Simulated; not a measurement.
## CaH₂O₂: computed properties

Theory: DFT r2SCAN, scalar-relativistic, plane waves, PAW.

Cutoff 500 eV; k points 9×9×6 on the computed 5-atom cell (Γ-centred); Gaussian smearing, width 0.02 eV; no spin polarisation.

The structure is relaxed at this level of theory with its symmetry kept. Whether it is the stable form of this composition wasn't checked.

```cif
data_structure
_symmetry_space_group_name_H-M 'P-3m1'
_symmetry_Int_Tables_number 164
_cell_length_a 3.5838
_cell_length_b 3.5838
_cell_length_c 4.8376
_cell_angle_alpha 90.000
_cell_angle_beta 90.000
_cell_angle_gamma 120.000
_cell_volume 53.81
loop_
_atom_site_label
_atom_site_type_symbol
_atom_site_symmetry_multiplicity
_atom_site_Wyckoff_symbol
_atom_site_fract_x
_atom_site_fract_y
_atom_site_fract_z
_atom_site_occupancy
Ca1 Ca 1 a 0.00000 0.00000 0.00000 1
H1 H 2 d 0.33333 0.66667 0.56467 1
O1 O 2 d 0.33333 0.66667 0.76363 1
```

| Property | Result |
| --- | --- |
| Space group | P-3m1 (No. 164) |
| Volume per atom | 10.76 Å³ |
| Formation energy from the elements' standard states (uncorrected) | -2.017 eV/atom |
| Generalised Kohn–Sham band gap | 4.90 eV, direct at Γ |
| Löwdin character of the top 1 eV of the valence band | O 2p 96 % |
| Löwdin character of the lowest 1 eV of the conduction band | Ca 4s 39 %, H 1s 23 %, O 2s 19 %, O 2p 9 %, unprojected 9 % |
| Electron masses at the edge by Cartesian direction of the standard setting (m_e; degenerate bands sorted by energy; no spin-orbit coupling) | x: 0.48; y: 0.48; z: 0.54 |
| Hole masses at the edge by Cartesian direction of the standard setting (m_e; degenerate bands sorted by energy; no spin-orbit coupling) | x: 3.3, 0.61; y: 3.3, 0.61; z: 3.5, 3.5 |
| Bulk modulus | 33 GPa |
| Its pressure derivative | 8.7 |
| Bader charges (e) | Ca (1 in the cell) 1.62, H (2 in the cell) 0.55, O (2 in the cell) -1.37 |

Cost: 8 runs of about 5.4 core-minutes in all, on AMD EPYC 7R43 (Zen 3) (shared hosts).